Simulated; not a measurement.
Crystal: TiNi.

```
Ni Ti
1.0
     2.98807    0.00000    0.00000
     0.00000    2.98807    0.00000
     0.00000    0.00000    2.98807
Ni Ti
1 1
Direct
  0.00000 0.00000 0.00000
  0.50000 0.50000 0.50000
```

The cell comes from a database or a generator and needn't be the stable form of this composition.

Base run:

| Quantity | Value |
| --- | --- |
| Program | unnamed code |
| Functional | r2SCAN |
| Potentials or basis | all-electron LAPW, scalar-relativistic |
| Cutoff | 280 eV |
| Density cutoff | 1119 eV |
| Basis error allowed | 0.001 eV/atom |
| k mesh | 9 × 9 × 9 |
| Occupations | fermi-dirac, width 0.05 eV |
| Spin | collinear spin, ferromagnetic start |
| Starting moments | [1.0, 1.0] μB |

Its results: pressure 0.4 GPa; net moment 0.58 μB per cell.

Question: After a change of settings the same cell gave: pressure -3.1 GPa; net moment 0.00 μB per cell. Which change was it?
A. functional from r2SCAN to PBEsol
B. functional from r2SCAN to LDA
C. functional from r2SCAN to PBEsol; hubbard terms from none to Ni d U = 2 eV, Ti d U = 2 eV

Answer: A.

Not every run made on this cell is shown here.

Timing: 4 timed runs behind this (inputs of 2 atoms) took 20 to 26 s of wall time each, on 2 threads of various Arm Neoverse and Intel Xeon processors. Among them: PBEsol band structure, 20 s; LDA band structure, 24 s; r2SCAN band structure, 26 s. This isn't a like-for-like benchmark. The hosts were shared, and the program was a development build.
